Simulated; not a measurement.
# HfTe2 (P-3m1): notebook

One crystal, HfTe2, is run at these levels: LDA, PBE; tasks: phonons, density of states, single point, equation of state.

Program: an electronic-structure code. These are calculated values, not measurements. Logs are shortened: lines on timing, memory, paths and dates and some standing lists are left out, and cuts for length are marked.

## Step 1: The crystal as given

The structure is trigonal, space group P-3m1 (No. 164). Conventional cell: a = 3.992 Å, b = 3.992 Å, c = 7.032 Å, α = 90.00°, β = 90.00°, γ = 120.00°. Around Hf (site symmetry -3m) lie 6 Te at 2.89 Å. Te (site symmetry 3m) is surrounded by 3 Hf at 2.89 Å.

The cell is a database's computed one.

## Step 2: Phonons, LDA

Input file input.yaml:

```yaml
crystal:
  lattice:
    - [3.9924001523, 0.0, 0.0]
    - [-1.9962000762, 3.457519954, 0.0]
    - [0.0, 0.0, 7.03236271]
  atoms:
    - { symbol: Hf, position: [0.0, 0.0, 0.0] }
    - { symbol: Te, position: [0.6666666667, 0.3333333333, 0.75269935] }
    - { symbol: Te, position: [0.3333333333, 0.6666666667, 0.24730065] }
hamiltonian:
  xc: lda
  pseudopotentials: { kind: paw }
kpoints:
  mp_grid: { grid: [7, 7, 3] }
scf:
  occupations: { method: fermi_dirac, width: 0.05 }
phonons:
  method: dfpt
```

Potentials or basis: built-in PAW.

The run is started by

```sh
dft run input.yaml --threads 2 --pin off --max-ram 5120MiB --backend cpu --events-out ev --progress --plain --runs-dir out
```

What it wrote:

```text
Warning: RAYON_NUM_THREADS=2 ignored (pool sized by the plan → 2); use --threads N
Engine: dft, aarch64-unknown-linux-gnu
Pseudopotentials: kind: paw
Pseudopotential: Hf, paw, valence charge 26, recommended cutoff 420 eV (normal), Hf.paw
Pseudopotential: Te, paw, valence charge 16, recommended cutoff 420 eV (normal), Te.paw
Functional definition: SPW92
  exchange = slater_x
  correlation = pw_c
Crystal: 3 atoms, lattice volume = 97.073 Å³
Basis set: ecut = 420 eV, 1943 PW (Γ), exchange–correlation on 54×54×96 points (8 copies of the dense FFT grid, shifted against one another)
Bands: 35, of which v1, the nominal top of the filled ones, is band 29 counted from 1 (28 counted from 0)
Symmetry: 12 space group operations
k-points: 44 of 147 (irreducible under 2 space group operations, time reversal used)
Non-local potential: Hf, projectors of the file, l = 0: 3, l = 1: 2, l = 2: 2, l = 3: 3
Non-local potential: Te, projectors of the file, l = 0: 2, l = 1: 2, l = 2: 2, l = 3: 2
PAW form: soft (Blöchl's): semilocal exchange-correlation on the pseudo side does not see the compensation charge
PAW frozen core: Hf, regenerated for the run's functional, and the local potential with it (the file was generated under x = pbe(κ = 0.804, μ = 0.2195149727645171), c = pbe(β = 0.06672455060314922))
PAW frozen core: Te, regenerated for the run's functional, and the local potential with it (the file was generated under x = pbe(κ = 0.804, μ = 0.2195149727645171), c = pbe(β = 0.06672455060314922))
PAW one-centre angular grid: Hf, 590 points (default); XC on 64 Gauss nodes
PAW one-centre angular grid: Te, 590 points (default); XC on 64 Gauss nodes
Initial density: superposition of atomic densities (neutral atoms: chi_scale 0, normalization atom), corrected by the library's trained network
Initial wavefunctions: pseudopotential atomic-orbital guess
Functional: x = slater, c = lda
SCF iter   1: F=—  HF=-29133.548185 eV  |F-HF|=—  |Δ(HF+E_count)|=         —  Δρ=4.62e-3  dr2=1.96e-2  ethr=1.77e-3  ⟨swp⟩=6.1  Hψ=6010  notcnv=0  defer=1
preconditioner: auto → LDOS  [metal: Δε(μ)=0.106 eV  Ē_g=11.421 eV  σ=0.050 eV  W_gap=0.48  n_scr=22 (ndim 8)  ℏωp=20.6 eV  f_vac=0.110  D(μ)=0.87/eV (n_scr^D=2)  β→1.0]
SCF iter   2: F=—  HF=-29133.547367 eV  |F-HF|=—  |Δ(HF+E_count)|=   8.17e-4  Δρ=2.27e-3  dr2=1.37e-2  ethr=3.37e-5  ⟨swp⟩=2.8  Hψ=3397  notcnv=0  defer=42
SCF iter   3: F=—  HF=-29133.544053 eV  |F-HF|=—  |Δ(HF+E_count)|=   3.31e-3  Δρ=8.61e-4  dr2=2.58e-3  ethr=2.36e-5  ⟨swp⟩=2.0  Hψ=2948  notcnv=0  defer=42
SCF iter   4: F=—  HF=-29133.543537 eV  |F-HF|=—  |Δ(HF+E_count)|=   5.15e-4  Δρ=2.60e-4  dr2=1.31e-4  ethr=4.44e-6  ⟨swp⟩=2.0  Hψ=2149  notcnv=0  defer=42
SCF iter   5: F=—  HF=-29133.543500 eV  |F-HF|=—  |Δ(HF+E_count)|=   3.71e-5  Δρ=5.41e-5  dr2=3.62e-6  ethr=2.26e-7  ⟨swp⟩=2.0  Hψ=2728  notcnv=0  defer=42
SCF iter   6: F=—  HF=-29133.543486 eV  |F-HF|=—  |Δ(HF+E_count)|=   1.43e-5  Δρ=1.63e-5  dr2=1.40e-7  ethr=6.23e-9  ⟨swp⟩=2.1  Hψ=2474  notcnv=0  defer=42
SCF iter   7: F=—  HF=-29133.543486 eV  |F-HF|=—  |Δ(HF+E_count)|=   2.09e-8  Δρ=2.80e-6  dr2=1.01e-8  ethr=2.41e-10  ⟨swp⟩=2.0  Hψ=2722  notcnv=0  defer=42
SCF iter   8: F=—  HF=-29133.543486 eV  |F-HF|=—  |Δ(HF+E_count)|=  1.16e-10  Δρ=1.08e-6  dr2=1.96e-9  ethr=1.74e-11  ⟨swp⟩=2.0  Hψ=2734  notcnv=0  defer=42
SCF iter   9: F=—  HF=-29133.543486 eV  |F-HF|=—  |Δ(HF+E_count)|=  8.15e-10  Δρ=2.39e-7  dr2=4.47e-11  ethr=3.38e-12  ⟨swp⟩=2.0  Hψ=2776  notcnv=0  defer=42
SCF iter  10: F=-29133.543486 eV  HF=-29133.543486 eV  |F-HF|=0.00e0  |Δ(HF+E_count)|=  7.28e-12  Δρ=6.10e-8  dr2=1.51e-12  ethr=1.00e-12  ⟨swp⟩=10.3  Hψ=7330  notcnv=0
SCF 1 converged in 10 iterations: F = -29133.543486 eV  dr2 = 1.51e-12
DFPT response loops at Γ: preconditioner auto → Kerker (q_TF=auto, 2.504 Å⁻¹) (partly filled bands, converged f_vac=0.106); β = 1.00, the filter's whole step (`scf.mixing.beta` (0.50) is not read by the response loops under this deck's `scf.mixing.preconditioner`; to damp them name `kerker` or `kerker_dos`, under which they read `scf.mixing.beta`, and type it under 1.00, their step now; both keys bind the ground state too); Broyden in place of MSR1
SCF converged after 10 iterations
Free energy (F): -29133.543486 eV
Harris-Foulkes:  -29133.543486 eV  (|F-HF|=0.00e0)
Internal energy: -29133.536635 eV  (E = F + TS)
E sigma→0 (E₀):  -29133.540060 eV
Entropy (-TS):   -0.006851 eV (-2.284 meV/atom)
Fermi energy:    9.841179 eV
--- Per-component energies (eV) ---
  E_band       = -724.234919
  E_kinetic    = 783.835257
  E_local      = -10715.773235  (includes V_loc(G=0)·N_el)
  E_nonlocal   = -1842.154131
  E_hartree    = 5436.197377
  E_xc         = -543.745105
  E_vxc        = -474.441354  (∫ρ·V_xc dr)
  E_paw        = -15704.982731  (= ΣΔE_a)
  E_vpaw       = 651.904173  (= ΣTr[D̂ρ^β])
  E_aug_tail   = -0.000381  (compensation charges beyond the density's cutoff)
  E_ewald      = -6550.728250
  E_core_change = 3.814565  (= ΣΔE_core)
  E_smearing   = -0.006851  (= −TS)
  E_closure    = 0.000000  (closes the sum)
  Σ components = -29133.543486   (vs F -29133.543486, Δ=0.00e0)
--- Band table (eV; the first three rows and the last of 44) ---
  k-point 0: bands = ["-53.0447", "-26.4273", "-26.4273", "-26.4237", "-26.4237", "-26.4053", "-26.4053", "-26.4043", "-26.4043", "-26.3947", "-26.3938", "-21.6588", "-21.6495", "-21.6495", "-3.0942", "-3.0739", "-3.0709", "-3.0590", "-3.0590", "-3.0530", "-3.0530", "-2.2530", "-0.9749", "4.9166", "7.6765", "7.6765", "9.6608", "10.1800", "10.1800", "10.6547", "10.6838", "10.6838", "13.7842", "13.8249", "13.8249"]
  k-point 1: bands = ["-53.0447", "-26.4276", "-26.4276", "-26.4235", "-26.4235", "-26.4052", "-26.4052", "-26.4044", "-26.4044", "-26.3945", "-26.3940", "-21.6588", "-21.6495", "-21.6495", "-3.0945", "-3.0745", "-3.0709", "-3.0590", "-3.0590", "-3.0530", "-3.0530", "-2.1234", "-1.1965", "5.5768", "7.7023", "7.7023", "8.1586", "10.0804", "10.0804", "10.6738", "10.6738", "11.0705", "14.0605", "14.0605", "14.3860"]
  k-point 2: bands = ["-53.0444", "-26.4267", "-26.4266", "-26.4244", "-26.4230", "-26.4059", "-26.4056", "-26.4042", "-26.4039", "-26.3942", "-26.3933", "-21.6626", "-21.6549", "-21.6522", "-3.0923", "-3.0725", "-3.0710", "-3.0602", "-3.0589", "-3.0568", "-3.0525", "-2.0487", "-0.9296", "5.1752", "7.2239", "7.7400", "8.5335", "9.4278", "9.6387", "10.5023", "11.2675", "11.3815", "13.2953", "13.7532", "14.8975"]
  k-point 43: bands = ["-53.0435", "-26.4270", "-26.4241", "-26.4233", "-26.4213", "-26.4068", "-26.4054", "-26.4050", "-26.4038", "-26.3923", "-26.3918", "-21.7040", "-21.6681", "-21.6406", "-3.0868", "-3.0786", "-3.0665", "-3.0615", "-3.0595", "-3.0579", "-3.0509", "-1.0243", "-0.8768", "5.6141", "6.0994", "7.3568", "7.4633", "7.8287", "8.2210", "10.8026", "11.4819", "12.1814", "13.1809", "14.3636", "14.9631"]
--- Phonons (Γ-DFPT): 4 representative perturbations + reference, on 44 of 147 k-points (Σ response iterations 15) ---
  k mesh reduced under 2 symmetry operations, with k and −k counted as one. Each operation leaves every solved perturbation unchanged. A smaller set is not used because it would not reduce the number of displacements times k-points to solve
  ASR residual: 1.911e-4 → 0.000e0 eV/Å²; symmetrization residual: 6.718e-5 eV/Å²
  ASR residual per site (eV/Å²): 1.91e-4 5.64e-5 5.64e-5
  Γ frequencies (cm⁻¹): 0.00 0.00 0.00 93.91 93.91 98.40 98.40 134.56 162.24
  non-analytic LO–TO correction: not included (Born effective charges unavailable; polar crystals: no LO–TO splitting at Γ)
```

Run time: 43 s. Hardware: 2 threads of Arm Neoverse V2, shared host; peak memory 0.76 GiB.

Results:

```yaml
Free_energy: -29133.5435 eV
Band_gap_on_the_k_mesh: none (metal or under the smearing width)
Highest_phonon_frequency_at_Γ: 162 cm⁻¹
```

Levels at points of the mesh, in eV from the Fermi level:
| k point | band 27 | band 28 | band 29 | band 30 | band 31 | band 32 |
| --- | --- | --- | --- | --- | --- | --- |
| (0.00, 0.00, 0.00) | -0.18 | 0.34 | 0.34 | 0.81 | 0.84 | 0.84 |

Phonon frequencies in cm⁻¹ (negative: imaginary):
```csv
q point,frequencies
"(0.000, 0.000, 0.000)",0 0 0 94 94 98 98 135 162
```

Caveat: the PAW data sets come from PBE, with cores solved anew for the run's functional, which leaves a small shift of forces and pressure.

## Step 3: Density of states, PBE

Edit input.yaml of step 2 so:

```diff
@@ -10,9 +10,13 @@
 hamiltonian:
-  xc: lda
+  xc: pbe
   pseudopotentials: { kind: paw }
 kpoints:
-  mp_grid: { grid: [7, 7, 3] }
+  mp_grid: { grid: [8, 8, 4] }
 scf:
   occupations: { method: fermi_dirac, width: 0.05 }
-phonons:
-  method: dfpt
+  n_extra_bands: 7
+output:
+  forces: true
+  stress: true
+  eigenvalues: true
+  dos: { projected: false, de: 0.05, nscf_kmesh: { grid: [12, 12, 6] } }
```

Potentials or basis: built-in PAW.

The run is started by

```sh
dft run input.yaml --threads 2 --pin off --max-ram 5120MiB --backend cpu --events-out ev --progress --plain --runs-dir out
```

Wall time 7.1 s (2 threads of Arm Neoverse V2, shared host); peak memory 0.44 GiB.

It converged, with:

```yaml
Free_energy: -29683.7508 eV
Pressure: 0.7 GPa
Largest_force: 0.222 eV/Å
Band_gap_on_the_k_mesh: none (metal or under the smearing width)
Density_of_states_at_the_Fermi_level: 0.32 states/eV per cell
```

Forces in eV/Å, atoms in the order of the input:
```
Hf   0.000  0.000  0.000
Te   0.000  0.000 -0.222
Te   0.000  0.000  0.222
```

Stress tensor (GPa, compression positive):
```
0.29 0.00 0.00
0.00 0.29 0.00
0.00 0.00 1.48
```

Levels at points of the mesh, in eV from the Fermi level:
```csv
k point,band 26,band 27,band 28,band 29,band 30,band 31,band 32,band 33
"(0.00, 0.00, 0.00)",-2.21,-0.24,0.29,0.29,0.85,0.87,0.87,3.98
"(0.00, 0.00, -0.50)",-2.17,-2.17,0.16,0.16,0.86,0.86,1.33,4.30
"(0.00, -0.50, 0.00)",-2.62,-2.34,-2.22,-1.29,0.11,2.33,2.34,3.41
"(0.00, -0.50, -0.50)",-2.59,-2.35,-1.36,-1.06,-0.08,2.32,2.35,3.77
```

States per cell in windows of 1 eV (zero at the Fermi level; states under -8 eV left out):
| from (eV) | total |
| --- | --- |
| -8.0 | 0.00 |
| -7.0 | 0.00 |
| -6.0 | 0.00 |
| -5.0 | 1.58 |
| -4.0 | 2.39 |
| -3.0 | 4.22 |
| -2.0 | 2.90 |
| -1.0 | 0.88 |
| 0.0 | 1.42 |
| 1.0 | 1.79 |
| 2.0 | 2.83 |
| 3.0 | 2.51 |
| 4.0 | 2.11 |
| 5.0 | 2.42 |
| 6.0 | 0.94 |
| 7.0 | 0.02 |

Caveat: this functional lacks dispersion, which binds the layers, so the pressure and a relaxed spacing across them are unreliable. The run has no spin-orbit coupling, so splittings on Hf, Te are missing.

## Step 4: Single point, LDA, 30.42 Å³/atom (volume scaled by 0.94)

Input file input.yaml:

```yaml
crystal:
  lattice:
    - [3.9108997296, 0.0, 0.0]
    - [-1.9554498649, 3.3869385175, 0.0]
    - [0.0, 0.0, 6.8888048222]
  atoms:
    - { symbol: Hf, position: [0.0, 0.0, 0.0] }
    - { symbol: Te, position: [0.6666666667, 0.3333333333, 0.75269935] }
    - { symbol: Te, position: [0.3333333333, 0.6666666667, 0.24730065] }
hamiltonian:
  xc: lda
  pseudopotentials: { kind: paw, xc_functional: lda, accuracy: standard }
kpoints:
  mp_grid: { grid: [8, 8, 4] }
scf:
  occupations: { method: fermi_dirac, width: 0.05 }
output:
  forces: true
  stress: true
  eigenvalues: true
  write_density: true
  write_potential: true
  elf: true
  volumetric_format: npy
```

Potentials or basis: JTH PAW LDA.

The run is started by

```sh
dft run input.yaml --threads 2 --pin off --max-ram 5120MiB --backend cpu --events-out ev --progress --plain --runs-dir out
```

Wall time 8.7 s (2 threads of Arm Neoverse V2, shared host); peak memory 0.62 GiB.

Results (log left out):

```
Free energy            : -18788.5078 eV
Pressure               : 0.0 GPa
Largest force          : 0.435 eV/Å
Band gap on the k mesh : none (metal or under the smearing width)
```

## Step 5: Single point, LDA, 31.06 Å³/atom (volume scaled by 0.96)

Edit input.yaml of step 4 so:

```diff
@@ -2,5 +2,5 @@
   lattice:
-    - [3.9108997296, 0.0, 0.0]
-    - [-1.9554498649, 3.3869385175, 0.0]
-    - [0.0, 0.0, 6.8888048222]
+    - [3.9384421845, 0.0, 0.0]
+    - [-1.9692210923, 3.4107909831, 0.0]
+    - [0.0, 0.0, 6.9373191306]
   atoms:
@@ -20,5 +20 @@
   eigenvalues: true
-  write_density: true
-  write_potential: true
-  elf: true
-  volumetric_format: npy
```

The run is started by

```sh
dft run input.yaml --threads 2 --pin off --max-ram 5120MiB --backend cpu --events-out ev --progress --plain --runs-dir out
```

Run time: 6.5 s. Hardware: 2 threads of Arm Neoverse V2, shared host; peak memory 0.61 GiB.

Results (log left out):

```yaml
Free_energy: -18788.4988 eV
Pressure: -1.4 GPa
Largest_force: 0.196 eV/Å
Band_gap_on_the_k_mesh: none (metal or under the smearing width)
```

## Step 6: Single point, LDA, 31.71 Å³/atom (volume scaled by 0.98)

Edit input.yaml of step 5 so:

```diff
@@ -2,5 +2,5 @@
   lattice:
-    - [3.9384421845, 0.0, 0.0]
-    - [-1.9692210923, 3.4107909831, 0.0]
-    - [0.0, 0.0, 6.9373191306]
+    - [3.965604713, 0.0, 0.0]
+    - [-1.9828023566, 3.4343144229, 0.0]
+    - [0.0, 0.0, 6.9851642227]
   atoms:
```

Potentials or basis: JTH PAW LDA.

The run is started by

```sh
dft run input.yaml --threads 2 --pin off --max-ram 5120MiB --backend cpu --events-out ev --progress --plain --runs-dir out
```

Run time: 6.5 s. Hardware: 2 threads of Arm Neoverse V2, shared host; peak memory 0.62 GiB.

Results (log left out):

```yaml
Free_energy: -18788.4741 eV
Pressure: -2.7 GPa
Largest_force: 0.025 eV/Å
Band_gap_on_the_k_mesh: none (metal or under the smearing width)
```

## Step 7: Single point, LDA, 32.36 Å³/atom

Edit input.yaml of step 6 so:

```diff
@@ -2,5 +2,5 @@
   lattice:
-    - [3.965604713, 0.0, 0.0]
-    - [-1.9828023566, 3.4343144229, 0.0]
-    - [0.0, 0.0, 6.9851642227]
+    - [3.9924001523, 0.0, 0.0]
+    - [-1.9962000762, 3.457519954, 0.0]
+    - [0.0, 0.0, 7.03236271]
   atoms:
```

The run is started by

```sh
dft run input.yaml --threads 2 --pin off --max-ram 5120MiB --backend cpu --events-out ev --progress --plain --runs-dir out
```

Wall time 6.8 s (2 threads of Arm Neoverse V2, shared host); peak memory 0.62 GiB.

The run converged. Its results:

```yaml
Free_energy: -18788.4351 eV
Pressure: -3.8 GPa
Largest_force: 0.230 eV/Å
Band_gap_on_the_k_mesh: none (metal or under the smearing width)
```

## Step 8: Single point, LDA, 33.00 Å³/atom (volume scaled by 1.02)

Edit input.yaml of step 7 so:

```diff
@@ -2,5 +2,5 @@
   lattice:
-    - [3.9924001523, 0.0, 0.0]
-    - [-1.9962000762, 3.457519954, 0.0]
-    - [0.0, 0.0, 7.03236271]
+    - [4.018840659, 0.0, 0.0]
+    - [-2.0094203295, 3.4804181045, 0.0]
+    - [0.0, 0.0, 7.0789360057]
   atoms:
```

The run is started by

```sh
dft run input.yaml --threads 2 --pin off --max-ram 5120MiB --backend cpu --events-out ev --progress --plain --runs-dir out
```

Wall time 6.9 s (2 threads of Arm Neoverse V2, shared host); peak memory 0.63 GiB.

Results (log left out):

| Item | Value |
| --- | --- |
| Free energy | -18788.3834 eV |
| Pressure | -4.8 GPa |
| Largest force | 0.421 eV/Å |
| Band gap on the k mesh | none (metal or under the smearing width) |

## Step 9: Single point, LDA, 33.65 Å³/atom (volume scaled by 1.04)

Edit input.yaml of step 8 so:

```diff
@@ -2,5 +2,5 @@
   lattice:
-    - [4.018840659, 0.0, 0.0]
-    - [-2.0094203295, 3.4804181045, 0.0]
-    - [0.0, 0.0, 7.0789360057]
+    - [4.0449377581, 0.0, 0.0]
+    - [-2.0224688791, 3.5030188553, 0.0]
+    - [0.0, 0.0, 7.1249044107]
   atoms:
```

Potentials or basis: JTH PAW LDA.

The run is started by

```sh
dft run input.yaml --threads 2 --pin off --max-ram 5120MiB --backend cpu --events-out ev --progress --plain --runs-dir out
```

It took 8.1 s on 2 threads of Arm Neoverse V2, shared host; peak memory 0.64 GiB.

Results (log left out):

```yaml
Free_energy: -18788.3202 eV
Pressure: -5.7 GPa
Largest_force: 0.598 eV/Å
Band_gap_on_the_k_mesh: none (metal or under the smearing width)
```

## Step 10: Single point, LDA, 34.30 Å³/atom (volume scaled by 1.06)

Edit input.yaml of step 9 so:

```diff
@@ -2,5 +2,5 @@
   lattice:
-    - [4.0449377581, 0.0, 0.0]
-    - [-2.0224688791, 3.5030188553, 0.0]
-    - [0.0, 0.0, 7.1249044107]
+    - [4.0707023875, 0.0, 0.0]
+    - [-2.0353511938, 3.5253316789, 0.0]
+    - [0.0, 0.0, 7.170287191]
   atoms:
```

The run is started by

```sh
dft run input.yaml --threads 2 --pin off --max-ram 5120MiB --backend cpu --events-out ev --progress --plain --runs-dir out
```

It took 8 s on 2 threads of Arm Neoverse V2, shared host; peak memory 0.64 GiB.

It converged, with:

- Free energy: -18788.2468 eV
- Pressure: -6.4 GPa
- Largest force: 0.764 eV/Å
- Band gap on the k mesh: none (metal or under the smearing width)

## Step 11: Equation of state, LDA

Potentials or basis: JTH PAW LDA.

This step only gathers the single runs of the series.

What came out:

| Quantity | Value |
| --- | --- |
| Equilibrium volume | 30.40 Å³/atom (rough: see the caveat) |
| Bulk modulus at fixed shape and positions | 68 GPa (rough) |

Energy against volume, from the lowest point:
```csv
volume (Å³/atom),energy (meV/atom)
30.416,0.00
31.063,3.01
31.711,11.26
32.358,24.25
33.005,41.50
33.652,62.55
34.299,87.02
```

Caveat: the minimum lies near or beyond the end of the volumes run; the cell was scaled at fixed shape and fractional positions, which overstates the stiffness of a crystal with free parameters, most of all of layers and chains.

## Step 12: Overview

| task | level | potentials or basis | k mesh | cutoff (eV) | gap on the mesh (eV) |
| --- | --- | --- | --- | --- | --- |
| phonons | LDA | built-in PAW | 7 × 7 × 3 | 420 | none |
| density of states | PBE | built-in PAW | 8 × 8 × 4 | 420 | none |
| equation of state | LDA | JTH PAW LDA | 8 × 8 × 4 | 1230 | - |

Alike in all rows: no spin polarisation; cell as given; smearing fermi-dirac 0.05 eV.

Caveats: the PAW data sets come from PBE, with cores solved anew for the run's functional, which leaves a small shift of forces and pressure (some runs); this functional lacks dispersion, which binds the layers, so the pressure and a relaxed spacing across them are unreliable (some runs); the minimum lies near or beyond the end of the volumes run (some runs); the cell was scaled at fixed shape and fractional positions, which overstates the stiffness of a crystal with free parameters, most of all of layers and chains (some runs).

Absolute energies hang on the potentials; compare differences alone.
